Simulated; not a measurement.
Runs of the program on TiSi. It takes space group Amm2 (No. 38, orthorhombic). Conventional cell: a = 3.799 Å, b = 3.613 Å, c = 4.279 Å, α = 90.00°, β = 90.00°, γ = 90.00°. Ti (site symmetry mm2) is surrounded by 8 Si at 2.62 to 2.90 Å and 4 Ti at 2.80 Å. Si (site symmetry mm2) has 8 Ti at 2.62 to 2.90 Å and 4 Si at 2.80 Å as nearest neighbours. The cell comes from a database or a generator and needn't be the stable form of this composition.

| task | level | cell | cutoff (eV) | points for each segment of the path | gap on the mesh (eV) | pressure (GPa) | relaxed volume (Å³/atom) | largest force (eV/Å) |
| --- | --- | --- | --- | --- | --- | --- | --- | --- |
| band structure | r2SCAN | as given | 500 | 14 | none | (a) | - | 0.05 |
| band structure | PBEsol | as given | 420 | 14 | none | (b) | - | 0.04 |
| relaxation of cell and atoms | BLYP | relaxed | 420 | - | none | 0.0 | 15.47 | - |
| relaxation of cell and atoms | PBEsol | relaxed | 420 | - | none | 0.0 | 14.13 | - |
| relaxation of cell and atoms | revPBE | relaxed | 420 | - | none | 0.0 | 14.86 | - |

Alike in all rows: potentials or basis built-in PAW; no spin polarisation; k mesh 7 × 10 × 10; smearing fermi-dirac 0.05 eV.

Task: Fill in the values left out.

Result: (a) -2.0; (b) -4.5.

Caveats: the PAW data sets come from PBE, with cores solved anew for the run's functional, which leaves a small shift of forces and pressure; the plane-wave basis is chosen anew once the cell has moved, so the energies of steps on either side of that aren't comparable (some runs).

A gap of «none» marks a metal or a gap under the smearing width.

Runs at the PBE level aren't shown here.

Wall times with 2 atoms in the input: PBEsol band structure, 5 s; r2SCAN band structure, 15 s; revPBE cell relaxation, 19 s; PBEsol cell relaxation, 19 s; BLYP cell relaxation, 23 s. They ran on 2 threads of Arm Neoverse V1. Launch command: `dft run input.yaml --threads 2 --pin off --max-ram 5632MiB --backend cpu --events-out ev --progress --plain --runs-dir out`. Each time covers all that its run computed. The hosts were shared with other jobs. The program was a development build.
